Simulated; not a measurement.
# BaO: the effect of functional

The system is BaO.

```xyz
2
Lattice="0.0000 2.8039 2.8039 2.8039 0.0000 2.8039 2.8039 2.8039 0.0000" Properties=species:S:1:pos:R:3 pbc="T T T"
Ba    0.0000    0.0000    0.0000
O     2.8039    2.8039    2.8039
```

The cell isn't the ideal one: volume scaled by 1.06.

Alike in all runs:

* Program: an electronic-structure code
* Task: single point
* Potentials or basis: all-electron LAPW, scalar-relativistic
* Basis error allowed: 0.001 eV/atom
* k mesh: 8 × 8 × 8
* Occupations: fermi-dirac, width 0.05 eV
* Spin: no spin polarisation

```csv
functional,cutoff,gap on the mesh (eV),pressure (GPa)
LDA,189 eV (chosen from the basis error),2.03,-6.5
PBEsol,189 eV (chosen from the basis error),2.06,-4.3
r2SCAN,190 eV (chosen from the basis error),?,?
```

Task: What does the run with functional r2SCAN give?

Result: gap on the mesh 2.48 eV; pressure -2.4 GPa.

Caveats: spin-orbit coupling is left out, which moves the levels of the heavy elements.

A k mesh can miss the band edges.

Runs at the PBE level aren't shown here.

Wall times with 2 atoms in the input: LDA single point, 3.6 s; PBEsol single point, 3.6 s; r2SCAN single point, 4.6 s. They ran on one thread of Intel Xeon 6975P-C (Granite Rapids). The times give a sense of scale, and aren't a controlled comparison. The hosts were shared, and the program was a development build.
